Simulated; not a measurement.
BAs: moving As off its site

BAs, F-43m, a = 4.777 Å (as given, not relaxed at this level: 2.8 GPa). The program: PBE, PAW, 420 eV, Γ-centred 12×12×12 mesh on 2 atoms, Gaussian smearing 0.05 eV; no spin polarisation.

```
B As
1.0
     0.00000    2.38850    2.38850
     2.38850    0.00000    2.38850
     2.38850    2.38850    0.00000
B As
1 1
Direct
  0.00000 0.00000 0.00000
  0.75000 0.75000 0.75000
```

Atom 2 (As) moves by x along the unit vector (0.577, 0.577, 0.577), with its periodic images; all else is held. y is the free energy of the cell over the start, F the force along the path summed over the moved atoms.

```
 x (Å) y (meV) F (eV/Å)
-0.200    261.1      2.24
-0.150    156.9      1.89
-0.100     74.2      1.40
-0.050     19.6      0.76
 0.000      0.0      0.00
 0.050     21.9     -0.90
 0.100     92.2     -1.94
 0.150        ?         ?
 0.175    304.5     -3.79
 0.200    407.7     -4.48
```

Question: Fit y = c2 x² + c3 x³ + c4 x⁴ to the energies of the other rows, give the force constant, and predict energy and force of the missing row.

Answer: Least squares on the rows shown. y = 8309.7 x² + 9148.1 x³ + 1240.4 x⁴. The force constant is 2 c2 = 16.6 eV/Å², for the cell as given, at 2.8 GPa (for all images moving together, not for a lone atom). With two atoms in a cubic cell this is the optical mode at Γ without the LO field: ω = 521.5 √(2 c2/μ) = 692 cm⁻¹ for μ = 9.45 u. The force −dy/dx at the missing row is -3.13 eV/Å (computed -3.13). At x = 0.150 the fit asked for gives 218.5 meV. The run gave 218.2 meV, so the fit is 0.3 meV too high, a small miss on the scale of the series.

Cost: 10 runs of about 1.5 core-minutes in all, on AMD EPYC (Zen 3) (shared hosts).